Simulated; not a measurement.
## Trial inputs on KI

The reference input for the program (plane-wave DFT with PAW):

```yaml
crystal:
  lattice:
    - [0.0, 3.5424356157, 3.5424356157]
    - [3.5424356157, 0.0, 3.5424356157]
    - [3.5424356157, 3.5424356157, 0.0]
  atoms:
    - { symbol: K, position: [0.0, 0.0, 0.0] }
    - { symbol: I, position: [0.5, 0.5, 0.5] }
basis:
  ecutwfc: 420
kpoints:
  mp_grid: { grid: [4, 4, 4] }
hamiltonian:
  xc: pbe
scf:
  occupations: { method: gaussian, width: 0.1 }
output:
  forces: true
  stress: true
  eigenvalues: true
```

Command:

```bash
dft run input.yaml --threads 1 --pin off --max-ram 1331MiB --backend cpu --events-out ev --progress --plain --runs-dir out
```

The run converges in 6 SCF iterations on 8 irreducible k-points: pressure 0.49 GPa, gap on the sampled k-points 3.95 eV.

The inputs are trials, many of them unsound on purpose. Their numbers show the effect of the settings and aren't properties of the material. Each trial's input is given as a difference from the reference's; energies are extrapolated to zero smearing where there is one, and pressure is positive in compression.

Trial 1:

```diff
 basis:
+  ecutrho_ratio: 4
 kpoints:
-  mp_grid: { grid: [4, 4, 4] }
+  mp_grid: { grid: [3, 2, 2] }
 hamiltonian:
-  xc: pbe
+  xc: blyp
 scf:
+  mixing: { algorithm: anderson }
+  max_iter: 80
+  convergence: { dr2_threshold: "1e-9 eV" }
```

What does the program give?

The run converges in 8 SCF iterations on 6 irreducible k-points: pressure 1.49 GPa, gap on the sampled k-points 3.95 eV. It warns that the SCF threshold is loose for the stress; that the mesh lowers the symmetry.

Trial 2:

```diff
 basis:
-  ecutwfc: 420
+  ecutwfc: "30 Ry"
 scf:
+  convergence: { dr2_threshold: "1e-3 eV" }
```

What does the program give?

The run converges in 6 SCF iterations on 8 irreducible k-points: energy 0.08 meV per atom above the reference, pressure 0.49 GPa, gap on the sampled k-points 3.95 eV. It warns that the cutoff lies under the recommended one, 420 eV for these potentials; that the SCF threshold is loose for the forces; that the SCF threshold is loose for the stress.

Trial 3:

```diff
 basis:
-  ecutwfc: 420
+  ecutwfc: 280
```

What does the program give?

The run converges in 6 SCF iterations on 8 irreducible k-points: energy 127 meV per atom above the reference, pressure 0.49 GPa, gap on the sampled k-points 3.94 eV. It warns that the cutoff lies under the recommended one, 420 eV for these potentials.

Trial 4:

```diff
 hamiltonian:
+  dispersion: d3bj
 scf:
-  occupations: { method: gaussian, width: 0.1 }
+  occupations: { method: tetrahedron_uncorrected }
```

What happens?

The run converges in 6 SCF iterations on 8 irreducible k-points: pressure -0.40 GPa, gap on the sampled k-points 3.95 eV. It warns that the printed bands weren't solved further after the SCF.

Trial 5 (volume scaled):

```diff
 crystal:
   lattice:
-    - [0.0, 3.5424356157, 3.5424356157]
-    - [3.5424356157, 0.0, 3.5424356157]
-    - [3.5424356157, 3.5424356157, 0.0]
+    - [0.0, 3.6897316377, 3.6897316377]
+    - [3.6897316377, 0.0, 3.6897316377]
+    - [3.6897316377, 3.6897316377, 0.0]
 basis:
+  ecutrho_ratio: 5
 scf:
-  occupations: { method: gaussian, width: 0.1 }
+  occupations: { method: fixed }
 output:
+  polarization: {}
```

How does this run end?

The run converges in 8 SCF iterations on 8 irreducible k-points: energy 6.53 meV per atom above the reference, pressure -0.70 GPa, gap on the sampled k-points 3.69 eV.

Trial 6:

```diff
 crystal:
   atoms:
-    - { symbol: K, position: [0.0, 0.0, 0.0] }
+    - { symbol: K, position: [0.0, 0.0, 0.0], spin: -5.0 }
 basis:
-  ecutwfc: 420
+  ecutwfc: 30
+  ecutrho_ratio: 8
 kpoints:
-  mp_grid: { grid: [4, 4, 4] }
+  mp_grid: { grid: [1, 3, 1], shift: [0.5, 0.5, 0] }
 scf:
+  lower_state_search: "off"
+  mixing: { beta: 0.4, preconditioner: none }
+  initial_density: { chi_scale: 0, normalization: atom }
+  max_iter: 89
 output:
+  populations: true
+  optics: { e_range: [0, 10], sigma: 0.2 }
+magnetization:
+  spin_polarized: true
+accuracy: high
```

What does the program give?

The run converges in 19 SCF iterations on 2 irreducible k-points: energy 751 eV per atom above the reference, pressure -1000 GPa (unreliable at so low a cutoff), gap on the sampled k-points 0.38 eV, cell moment -2.00 μB. It warns that the cutoff lies under the recommended one, 420 eV for these potentials; that optics were asked on partly filled bands; that the mesh lowers the symmetry.

Wall time of the runs with 2 atoms in the input: PBE single point (5 runs), 1.6 to 32 s each; PBE+D3(BJ) single point, 2.5 s; BLYP single point, 2.6 s. They ran on one thread (processor not recorded). The times give a sense of scale, and aren't a controlled comparison. The program was a development build.
